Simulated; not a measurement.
# Ti2Sn under changes of volume

One of the cells (17.812 Å³/atom); the others are scaled copies at fixed shape and fractional positions:

```
Sn Ti
1.0
     4.65300    0.00000    0.00000
    -2.32650    4.02962    0.00000
     0.00000    0.00000    5.70000
Sn Ti
2 4
Direct
  0.66667 0.33333 0.75000
  0.33333 0.66667 0.25000
  0.00000 0.00000 0.50000
  0.00000 0.00000 0.00000
  0.66667 0.33333 0.25000
  0.33333 0.66667 0.75000
```

```yaml
Program: an electronic-structure code
Functional: PBEsol
Potentials_or_basis: all-electron LAPW, scalar-relativistic
Cutoff: 265 eV (chosen from the basis error)
Basis_error_allowed: 0.001 eV/atom
k_mesh: 7 × 7 × 5
Occupations: fermi-dirac, width 0.05 eV
Spin: no spin polarisation
```

```csv
volume (Å³/atom),energy over the lowest point (meV/atom),pressure (GPa)
16.744,23.66,8.1
17.100,9.26,4.9
17.456,?,?
17.812,0.00,-0.5
18.169,3.87,-2.8
18.525,12.65,-4.9
18.881,25.86,-6.8
```

Task: What does the run at 17.456 Å³/atom give?

Result: Energy over the lowest point 1.60 meV/atom; pressure 2.1 GPa.

Worked out: A Birch-Murnaghan fit of order 3 (a polynomial in V^(-2/3)) to the other rows has its minimum at 17.73 Å³/atom with B0 = V·E''(V) = 125 GPa and B' = 4.2 at fixed shape and positions, which overstates the stiffness. It gives 1.60 meV/atom at 17.456 Å³/atom, against the run's 1.60, and -dE/dV = 2.0 GPa, against 2.1.

Energies are extrapolated to zero smearing.

Timing: 7 timed runs behind this (PBEsol single point; inputs of 6 atoms) took 10 to 11 s of wall time each (median 10 s), on 4 threads of Arm Neoverse V2. Launch command: `dft run input.yaml --threads 4 --pin off --max-ram 12288MiB --backend cpu --events-out ev --progress --plain --runs-dir out`. The hosts were shared, and the program was a development build.
